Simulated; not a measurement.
## C: a jump of H

These are results of DFT PBE+D3(BJ), scalar-relativistic, plane waves, PAW, not measurements. Settings: 420 eV cutoff, 4×4×4 k-mesh, Gaussian smearing of 0.10 eV, no spin polarisation.

Host crystal, relaxed:

```
C
1.0
     2.46474    0.00000    0.00000
    -1.23237    2.13453    0.00000
     0.00000    0.00000    3.56743
C
2
Direct
  0.33333 0.66667 0.00000
  0.66667 0.33333 0.00000
```

In a supercell of 32 host sites, interstitial H hops to an equivalent place, moving 0.65 Å between the relaxed ends. Climbing-image nudged elastic band at fixed cell with images 0 (start) to 6 (end), the path measured over all atoms, converged to 0.05 eV/Å; the order of the saddle wasn't checked, and the small cell leaves errors of about a tenth of an eV. Zero-point motion and tunnelling, which matter for H, are left out. At the top the atom squeezes straight between two others, where symmetry can hold a band on a ridge, so a bent path, such as one by way of a neighbouring hole, may have a much lower barrier.

Supercell rows in host cell vectors: 0 0 2; 2 3 1; -2 1 1. H was set at (0.000, 0.000, 0.500) of the host cell.

At the relaxed start H has 1 C at 1.13 Å, 2 C at 2.03 Å, 1 C at 2.04 Å, 1 C at 2.13 Å, 1 C at 2.54 Å, 2 C at 2.56 Å.

What barrier does the band give, and what surrounds the atom at the top?

0.48 eV at image 3, where H has 2 C at 1.49 Å, 6 C at 2.21 Å.

Cost: 1 run of about 31 core-minutes, on Intel Xeon Platinum 8488C (Sapphire Rapids) (shared hosts).